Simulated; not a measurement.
Input and command of a calculation (plane waves; scalar-relativistic PAW potentials unless the input names others):

```yaml
crystal:
  lattice:
    - [0.0, 1.832053803, 2.1506718558]
    - [1.832053803, 0.0, 2.1506718558]
    - [1.832053803, 1.832053803, 0.0]
  atoms:
    - { symbol: Al, position: [0.0, 0.0, 0.0] }
basis:
  ecutwfc: 420
kpoints:
  mp_grid: { grid: [26, 26, 26] }
hamiltonian:
  xc: scan0x
  dispersion: d3bj
scf:
  occupations: { method: gaussian, width: 0.15 }
  max_iter: 50
output:
  forces: true
  eigenvalues: true
  stress: true
```

```bash
dft run input.yaml --threads 2 --pin off --max-ram 5120MiB --backend cpu --events-out ev --progress --plain --runs-dir out
```

Problem. What is wrong with this input?

Solution. The program refuses it, because of an unknown functional (hamiltonian.xc: "pbe" → "scan0x"). With the sound run's settings it is accepted.

Abridged log:
```
Error: YAML parse error: error: line 13 column 7: hamiltonian.xc: unknown variant `scan0x`, expected one of `lda`, `lda-pw`, `pw92`, `pbe`, `pbesol`, `rpbe`, `revpbe`, `blyp`, `pbe0`, `revpbe0`, `b3lyp`, `b3lyp5`, `hse06`, `wpbeh`, `hiss`, `lc_wpbe`, `cam_b3lyp`, `hf`, `r2scan`, `r2scanh`, `r2scan0`, `r2scan50`
  --> <input>:13:7
   |
11 |   mp_grid: { grid: [26, 26, 26] }
12 | hamiltonian:
13 |   xc: scan0x
   |       ^ hamiltonian.xc: unknown variant `scan0x`, expected one of `lda`, `lda-pw`, `pw92`, `pbe`, `pbesol`, `rpbe`, `revpbe`, `blyp`, `pbe0`, `revpbe0`, `b3lyp`, `b3lyp5`, `hse06`, `wpbeh`, `hiss`, `lc_wpbe`, `cam_b3lyp`, `hf`, `r2scan`, `r2scanh`, `r2scan0`, `r2scan50`
14 |   dispersion: d3bj
15 | scf:
   |
```